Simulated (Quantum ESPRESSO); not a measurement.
The system is CuO.

```
CELL_PARAMETERS angstrom
1.99097 -2.15355 0.00000
1.99097 2.15355 0.00000
0.00000 0.00000 5.15593
ATOMIC_POSITIONS crystal
Cu 0.50000 0.00000 0.00000
Cu 0.00000 0.50000 0.50000
O 0.50000 0.50000 0.25000
O 0.50000 0.50000 0.75000
```

Measurements of this composition are mostly on another form, of space group No. 15.

Base run:

```yaml
Program: Quantum ESPRESSO 7.5
Functional: LDA
Potentials_or_basis: GBRV 1.5 LDA
Cutoff: 762 eV
Density_cutoff: 6095 eV
k_mesh: 9 × 9 × 5
Occupations: fermi-dirac, width 0.05 eV
Spin: no spin polarisation
```

Its results: band gap on the k mesh none (metal or under the smearing width); pressure -11.5 GPa.

**Question.** The run is repeated on the same cell with these changes: functional from LDA to PBEsol; potentials or basis from GBRV 1.5 LDA to GBRV 1.5 PBEsol. What comes out?

**Answer.** Band gap on the k mesh none (metal or under the smearing width); pressure -5.6 GPa.

Caveats: the run has no spin polarisation; semilocal functionals often make such compounds metallic where correlation or magnetic order opens a gap, which also shifts bond lengths.

Wall times with 4 atoms in the input: PBEsol band structure, 2.2 min; LDA band structure, 2.2 min. They ran on 2 MPI ranks of Arm Neoverse V1. The times give a sense of scale, and aren't a controlled comparison. The hosts were shared, so the times are rough.
